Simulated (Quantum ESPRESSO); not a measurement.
CrTe under changes of volume

One of the cells (23.405 Å³/atom); the others are scaled copies at fixed shape and fractional positions:

```
CELL_PARAMETERS angstrom
0.00000 2.86047 2.86047
2.86047 0.00000 2.86047
2.86047 2.86047 0.00000
ATOMIC_POSITIONS crystal
Te 0.50000 0.50000 0.50000
Cr 0.00000 0.00000 0.00000
```

The cell comes from a database or a generator and needn't be the stable form of this composition.

- Program: Quantum ESPRESSO 7.5
- Functional: PBE
- Potentials or basis: SSSP 1.3 efficiency PBE
- Cutoff: 748 eV
- Density cutoff: 5987 eV
- k mesh: 8 × 8 × 8
- Occupations: fermi-dirac, width 0.05 eV
- Spin: collinear spin, ferromagnetic start
- Starting moments: [0.0, 3.0] μB

```csv
volume (Å³/atom),energy over the lowest point (meV/atom),pressure (GPa),moment (μB per cell)
22.001,21.51,4.7,3.95
22.469,9.89,3.1,3.96
22.937,3.00,1.7,3.97
23.405,0.00,0.4,3.99
23.873,?,?,?
24.341,4.30,-1.8,4.00
24.809,11.14,-2.8,4.00
```

Question: What does the run at 23.873 Å³/atom give?

Answer: Energy over the lowest point 0.52 meV/atom; pressure -0.8 GPa; moment 4.00 μB per cell.

Worked out: A Birch-Murnaghan fit of order 3 (a polynomial in V^(-2/3)) to the other rows has its minimum at 23.56 Å³/atom with B0 = V·E''(V) = 60 GPa and B' = 4.4. It gives 0.54 meV/atom at 23.873 Å³/atom, against the run's 0.52, and -dE/dV = -0.8 GPa, against -0.8. A parabola through the other rows of the moment, of slope 0.0143 μB per Å³/atom there, gives 3.99 μB, against the run's 4.00.

Energies are extrapolated to zero smearing.

Caveats: a cell with one magnetic atom can't hold antiferromagnetic order, which such compounds often take.

Timing: 7 timed runs behind this (PBE single point; inputs of 2 atoms) took 28 to 34 s of wall time each (median 33 s), on one thread of Intel Xeon 6975P-C (Granite Rapids). Launch command: `OMP_NUM_THREADS=1 pw.x -in pw.in > pw.out`. The hosts were shared with other jobs.
